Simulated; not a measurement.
# NiSO4: the cost of one run

Method: DFT PBE, scalar-relativistic, plane waves, PAW.

### 1 The system as given

Symmetry: Cmcm, No. 63, orthorhombic system. The conventional cell has a = 5.208 Å, b = 7.976 Å, c = 6.426 Å, α = 90.00°, β = 90.00°, γ = 90.00°. Ni (site symmetry 2/m) has 6 O at 2.02 to 2.14 Å as nearest neighbours. S (site symmetry m2m) has 4 O at 1.47 to 1.53 Å as nearest neighbours. Around O (site symmetry m) lie 1 S at 1.47 Å and 1 Ni at 2.02 Å. O (site symmetry m) is surrounded by 1 S at 1.53 Å and 2 Ni at 2.14 Å.

As a file:

```xyz
12
Lattice="2.6041 -3.9880 0.0000 2.6041 3.9880 0.0000 0.0000 0.0000 6.4255" Properties=species:S:1:pos:R:3 pbc="T T T"
Ni    0.0000    0.0000    0.0000
Ni    0.0000    0.0000    3.2128
S     2.6041   -1.2106    1.6064
S     2.6041    1.2106    4.8191
O     2.6041   -2.0017    0.3676
O     2.6041    2.0017    3.5804
O     2.6041    2.0017    6.0579
O     2.6041   -2.0017    2.8451
O     3.8337   -0.3032    1.6064
O     1.3745    0.3032    4.8191
O     3.8337    0.3032    4.8191
O     1.3745   -0.3032    1.6064
```

An earlier run at PBE left this cell at 11.122 Å³/atom and 0.02 GPa (6×6×4 mesh).

### 2 Antiferromagnetic, in the cell as typed

The input, input.yaml:

```yaml
crystal:
  lattice:
    - [2.604101368, -3.9880127285, 0.0]
    - [2.604101368, 3.9880127285, 0.0]
    - [0.0, 0.0, 6.4255028033]
  atoms:
    - { symbol: Ni, position: [0.0, 0.0, 0.0], spin: 2.0 }
    - { symbol: Ni, position: [0.0, 0.0, 0.5], spin: -2.0 }
    - { symbol: S, position: [0.6517844213, 0.3482155787, 0.25] }
    - { symbol: S, position: [0.3482155787, 0.6517844213, 0.75] }
    - { symbol: O, position: [0.7509681602, 0.2490318398, 0.0572115211] }
    - { symbol: O, position: [0.2490318398, 0.7509681602, 0.5572115211] }
    - { symbol: O, position: [0.2490318398, 0.7509681602, 0.9427884789] }
    - { symbol: O, position: [0.7509681602, 0.2490318398, 0.4427884789] }
    - { symbol: O, position: [0.774104126, 0.6980695494, 0.25] }
    - { symbol: O, position: [0.225895874, 0.3019304506, 0.75] }
    - { symbol: O, position: [0.6980695494, 0.774104126, 0.75] }
    - { symbol: O, position: [0.3019304506, 0.225895874, 0.25] }
basis:
  ecutwfc: 420
  ecutrho_ratio: 4
kpoints:
  mp_grid: { grid: [6, 6, 4] }
hamiltonian:
  xc: pbe
scf:
  occupations: { method: gaussian, width: 0.05 }
  lower_state_search: "off"
output:
  forces: true
  stress: true
  eigenvalues: true
  populations: true
magnetization:
  spin_polarized: true
```

The run is started by

```console
$ dft run input.yaml --threads 4 --pin off --max-ram 10240MiB --backend cpu --events-out ev --progress --plain --runs-dir out
```

Q: Estimate wall time and peak memory on 4 threads of Intel Xeon Platinum 8488C (Sapphire Rapids), shared host.

About 17 s, with a peak of 0.94 GiB.
